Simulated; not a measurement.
Ga: the change of energy less free atoms and pressure with volume per atom

Results calculated with an electronic-structure code, not measured. Periodic Kohn-Sham DFT of a crystal at fixed atoms; pressure and stress are positive in compression; the energy is the free energy less that of spherical unpolarised free atoms; site moments are those in the method's own spheres, positive along +z.

Cell of the first row (space group Cmcm, No. 63):
```
CELL_PARAMETERS angstrom
1.42070 -3.98270 0.00000
1.42070 3.98270 0.00000
0.00000 0.00000 3.10580
ATOMIC_POSITIONS crystal
Ga 0.86700 0.13300 0.25000
Ga 0.13300 0.86700 0.75000
```

Settings of every row: method all-electron LAPW; functional PBE; relativity scalar; k mesh 15x15x13; filling fermi-dirac; smearing width 0.05 eV; basis error target 0.25 meV/atom; nucleus gaussian.

Atom start moment: 0 on all atoms.

```
row  volume per atom (Å³)  energy less free atoms (eV/atom)  pressure (GPa)
  1                17.573                           -2.8513           5.537
  2                18.311                           -2.8701           2.737
  3                18.685                           -2.8751           1.567
  4                19.058                           -2.8775           0.539
  5                19.806                                 ?               ?
```

Question: what energy less free atoms and pressure should row 5 give?

Worked fit of energy less free atoms. Take u = (V_r/V)^(2/3) − 1 with V_r = 18.498 Å³ an atom, which is twice the finite (Eulerian) strain; such expansions in the strain, on which the Birch-Murnaghan equation of state is built, carry the rest volume and the bulk modulus. The shown rows have u = 0.03479, 0.0068, -0.00668, -0.01969. Least squares give energy less free atoms = −2.87295 + 0.3722 × u + 7.188 × u² eV/atom; a straight line predicts inner rows, each left out in turn, worse (root mean square 0.0033 against 3.4e-05 eV/atom). All shown rows lie on it to the printed digit. The withheld row has u = -0.04453, so the fit gives −2.87295 + 0.3722 × (-0.04453) + 7.188 × (-0.04453)² = -2.8753 eV/atom.

The calculation gave -2.8759 eV/atom. The fit lies 0.0006 eV/atom (2.3 % of the column's range) above it; its largest miss of a shown row is 0.0000 eV/atom. This row lies beyond the range of the fit.

Worked fit of pressure. Take u = (V_r/V)^(2/3) − 1 with V_r = 18.498 Å³ an atom, which is twice the finite (Eulerian) strain; such expansions in the strain, on which the Birch-Murnaghan equation of state is built, carry the rest volume and the bulk modulus. The shown rows have u = 0.03479, 0.0068, -0.00668, -0.01969. Least squares give pressure = 2.1323 + 87.017 × u + 311.57 × u² GPa; a straight line predicts inner rows, each left out in turn, worse (root mean square 0.14 against 0.0041 GPa). The rows lie off it by 0.000, -0.001, 0.002, -0.001. The withheld row has u = -0.04453, so the fit gives 2.1323 + 87.017 × (-0.04453) + 311.57 × (-0.04453)² = -1.125 GPa.

The calculation gave -1.173 GPa. The fit lies 0.048 GPa (4.1 % of the value, 0.72 % of the column's range) above it; its largest miss of a shown row is 0.002 GPa. This row lies beyond the range of the fit.

Run times: 5 timed runs behind this (inputs of 2 atoms) took 1.7 to 2.2 min of wall time each (median 2 min), on one thread (processor not recorded). Launch command: `dft run input.yaml --threads 1 --pin off --max-ram 2048MiB --backend cpu --events-out ev --progress --plain --runs-dir out`. The program was a development build.
